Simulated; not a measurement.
PbSe with Cu replacing Pb, one structure, two calculations

Cell: a supercell of PbSe (rock salt type, Fm-3m) built from a COD entry, with the ions relaxed around the defect (PBE).

Space group Fm-3m (No. 225); a = 18.3639 Å.

```
site  Wyckoff  site symmetry       x       y       z
  Cu       4a           m-3m  0.0000  0.0000  0.0000
 Pb2      48h           m.m2  0.1645  0.1645  0.0000
 Pb5      32f            .3m  0.3338  0.1662  0.1662
Pb15      24e           4m.m  0.5000  0.5000  0.3297
Se28      32f            .3m  0.1667  0.1667  0.1667
Se30      24e           4m.m  0.5000  0.5000  0.1531
Se32      48i           m.m2  0.5000  0.3333  0.3333
Se41       4b           m-3m  0.5000  0.5000  0.5000
```

One atom of each set is listed; the run and its k-mesh use a cell of 54 atoms with edges of 12.99, 12.99, 12.99 Å.

First run. Method: Kohn–Sham DFT, PBE, plane waves and PAW, scalar-relativistic, 420 eV cutoff, Γ-centred 2×2×2 k-points, Fermi–Dirac smearing 0.01 eV, cell charge -1.

```tsv
site	V_zz (10²¹ V/m²)	η
Cu	0.00	–
Pb2	-1.82	0.53
Pb5	0.091	0.00
Pb15	4.03	0.00
Se28	0.60	0.00
Se30	-1.89	0.00
Se32	-2.03	0.10
```

Second run. The same atoms and settings, except that the functional is r2SCAN and the cutoff is 500 eV.

Question: What does the second run give?

Answer: 

| site | V_zz | η | change of V_zz |
| --- | --- | --- | --- |
| Cu | 0.00 | – | 0.00 |
| Pb2 | -1.82 | 0.64 | 0.00 |
| Pb5 | 0.055 | 0.00 | -0.04 |
| Pb15 | 4.05 | 0.00 | +0.02 |
| Se28 | 0.56 | 0.00 | -0.04 |
| Se30 | -2.59 | 0.00 | -0.70 |
| Se32 | -1.97 | 0.10 | +0.06 |

The largest change of V_zz is on Se30, from -1.89 to -2.59. In per cent, |V_zz| changes by 0 to +1 on Pb, -8 to +37 on Se (all sites that start above 0.5). Other sites without a gradient aren't listed.

The defect repeats with the cell of 54 atoms, so it feels its images: sites between two images don't show the values beside a lone defect, and zeros or small values of η there can come from the images' arrangement. The relaxation keeps the site symmetry m-3m of the start, so the impurity can't leave its site; a start off the site could end lower. A uniform background compensates the cell's charge. Spin–orbit coupling is left out, which by the program's warning shifts gradients at and beside heavy atoms such as Pb by some per cent, and by up to a factor of two.
For the first run: With a gap of 0.4 eV on this mesh, small gradients can still move by 0.1 × 10²¹ V/m² or more as the k-mesh gets denser.
For the second run: With a gap of 0.7 eV on this mesh, small gradients can still move by 0.1 × 10²¹ V/m² or more as the k-mesh gets denser.

Cost: of two timed runs behind this (inputs of 54 atoms), the shorter took 2 min of wall time and the longer 2.3 min, on 4 threads of Intel Xeon 6975P-C (Granite Rapids). Launch command: `dft run input.yaml --threads 4 --pin off --max-ram 10240MiB --backend cpu --events-out ev --progress --plain --runs-dir out`. The hosts were shared, so the times are rough. The program was a development build.
